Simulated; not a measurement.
# SiO2: rattled cells

This session takes SiO2 and sets out to compute energies and forces of randomly disturbed cells.

Program: an electronic-structure code. Level of theory: DFT PBE, scalar-relativistic, plane waves, PAW. These are calculated values, not measurements.

1 further run of the same task is left out (set aside as unsound or not needed). Runs told in other sessions of the task aren't counted.

## 1. The system as given

Symmetry: P4_2/mnm, No. 136, tetragonal system. Conventional cell: a = 4.236 Å, b = 4.236 Å, c = 2.690 Å, α = 90.00°, β = 90.00°, γ = 90.00°. Si (site symmetry mmm) is surrounded by 6 O at 1.77 to 1.84 Å. O (site symmetry m2m) has 3 Si at 1.77 to 1.84 Å in its first shell of neighbours.

Coordinates:

```
CELL_PARAMETERS angstrom
4.23612 0.00000 0.00000
0.00000 4.23612 0.00000
0.00000 0.00000 2.69048
ATOMIC_POSITIONS crystal
Si 0.50000 0.50000 0.50000
Si 0.00000 0.00000 0.00000
O 0.69302 0.69302 0.00000
O 0.19302 0.80698 0.50000
O 0.30698 0.30698 0.00000
O 0.80698 0.19302 0.50000
```

It goes back to an entry of the Materials Project, which need not be the stable form.

This cell was relaxed beforehand with the same method: volume 8.05 Å³/atom, gap on the mesh 5.04 eV.

## 2. Zero of energy

The reference gives a free energy of -3547.0190 eV, pressure 0.00 GPa, largest force 0.000 eV/Å and gap on the mesh 5.04 eV. It was computed beforehand with the settings of the runs below.

## 3. Next: rattled cells

All atoms are moved at random with no net shift, in some cells together with a random strain.

## 4. At rms move = 0.218 Å

input.yaml

```yaml
crystal:
  lattice:
    - [4.3065689472, 0.1108867936, -0.0568281472]
    - [0.1108867936, 4.0457165323, -0.1164386664]
    - [-0.0360931727, -0.0739535091, 2.7127417654]
  atoms:
    - { symbol: Si, position: [0.5321919537, 0.4848083306, 0.4943494134] }
    - { symbol: Si, position: [-0.0557018902, -0.0605238189, -0.005030533] }
    - { symbol: O, position: [0.7040161972, 0.6613496361, 0.022825458] }
    - { symbol: O, position: [0.2051358027, 0.8168021832, 0.4848930031] }
    - { symbol: O, position: [0.2927453236, 0.3777608335, -0.0083570432] }
    - { symbol: O, position: [0.8216126132, 0.2198028355, 0.5113197016] }
basis:
  ecutwfc: 420
kpoints:
  mp_grid: { grid: [6, 6, 8] }
hamiltonian:
  xc: pbe
scf:
  occupations: { method: gaussian, width: 0.05 }
output:
  forces: true
  stress: true
  eigenvalues: true
```

On the command line:

```bash
$ dft run input.yaml --threads 2 --pin off --max-ram 5120MiB --backend cpu --events-out ev --progress --plain --runs-dir out
```

## 5. Point rms move = 0.102 Å

input.yaml

```yaml
crystal:
  lattice:
    - [4.156514558, -0.0286135221, -0.0350945581]
    - [-0.0286135221, 4.2365423528, -0.0001436679]
    - [-0.0222895521, -9.12476e-05, 2.6699453749]
  atoms:
    - { symbol: Si, position: [0.4942734552, 0.4944013255, 0.4751693622] }
    - { symbol: Si, position: [0.0254170656, -0.0088639955, 0.0120957002] }
    - { symbol: O, position: [0.6718018948, 0.7216227412, -0.0179956746] }
    - { symbol: O, position: [0.185879329, 0.8006970521, 0.5054914218] }
    - { symbol: O, position: [0.3184909728, 0.3191026509, 0.0031199128] }
    - { symbol: O, position: [0.8041372826, 0.1730402259, 0.5221192776] }
basis:
  ecutwfc: 420
kpoints:
  mp_grid: { grid: [6, 6, 8] }
hamiltonian:
  xc: pbe
scf:
  occupations: { method: gaussian, width: 0.05 }
output:
  forces: true
  stress: true
  eigenvalues: true
```

## 6. At rms move = 0.402 Å

input.yaml

```yaml
crystal:
  lattice:
    - [4.4003313114, 0.0244444619, 0.1247540033]
    - [0.0244444619, 4.3789900134, -0.0357486061]
    - [0.0792348161, -0.0227049566, 2.6870430853]
  atoms:
    - { symbol: Si, position: [0.6295655528, 0.4468231745, 0.5039717063] }
    - { symbol: Si, position: [0.0599578892, 0.006558597, -0.039907005] }
    - { symbol: O, position: [0.6543140943, 0.6970838172, -0.0590228714] }
    - { symbol: O, position: [0.1798045149, 0.8243316169, 0.6693861919] }
    - { symbol: O, position: [0.1923259664, 0.3210553608, -0.0384678922] }
    - { symbol: O, position: [0.7840319824, 0.2041474337, 0.4640398704] }
basis:
  ecutwfc: 420
kpoints:
  mp_grid: { grid: [6, 6, 8] }
hamiltonian:
  xc: pbe
scf:
  occupations: { method: gaussian, width: 0.05 }
output:
  forces: true
  stress: true
  eigenvalues: true
```

## 7. Point rms move = 0.266 Å

input.yaml

```yaml
crystal:
  lattice:
    - [4.2361165343, 0.0, 0.0]
    - [0.0, 4.2361165343, 0.0]
    - [0.0, 0.0, 2.6904781063]
  atoms:
    - { symbol: Si, position: [0.5812499445, 0.515866843, 0.5537417681] }
    - { symbol: Si, position: [-0.030655589, 0.0187147674, 0.0393251349] }
    - { symbol: O, position: [0.6358222932, 0.7168387399, -0.0836021017] }
    - { symbol: O, position: [0.1355726989, 0.7839021888, 0.4806035666] }
    - { symbol: O, position: [0.3263447284, 0.288880916, 0.0123032991] }
    - { symbol: O, position: [0.851665924, 0.1757965448, 0.497628333] }
basis:
  ecutwfc: 420
kpoints:
  mp_grid: { grid: [6, 6, 8] }
hamiltonian:
  xc: pbe
scf:
  occupations: { method: gaussian, width: 0.05 }
output:
  forces: true
  stress: true
  eigenvalues: true
```

(Steps that only read results are left out.)

What does the calculation give?

As calculated:

| quantity | value |
| --- | --- |
| costliest cell | 2829.4 meV/atom at an rms move of 0.402 Å |

**Reading.** The cost runs from 141.1 to 2829.4 meV/atom. Energy over the square of the rms move lies between 11.7 and 18.3 eV/Å² per atom; a harmonic solid under isotropic random moves would keep it roughly constant, while strain and close contacts change it. The gap on the mesh stays between 2.68 and 5.16 eV. Where forces pass 15 eV/Å atoms stand far too close, the PAW spheres overlap strongly and those numbers are rough.

Run times: 4 of the runs behind this (PBE single point; inputs of 6 atoms) took 2.1 to 2.2 s of wall time each, on 2 threads of AMD EPYC 9R45 (Zen 5). The hosts were shared, and the program was a development build.
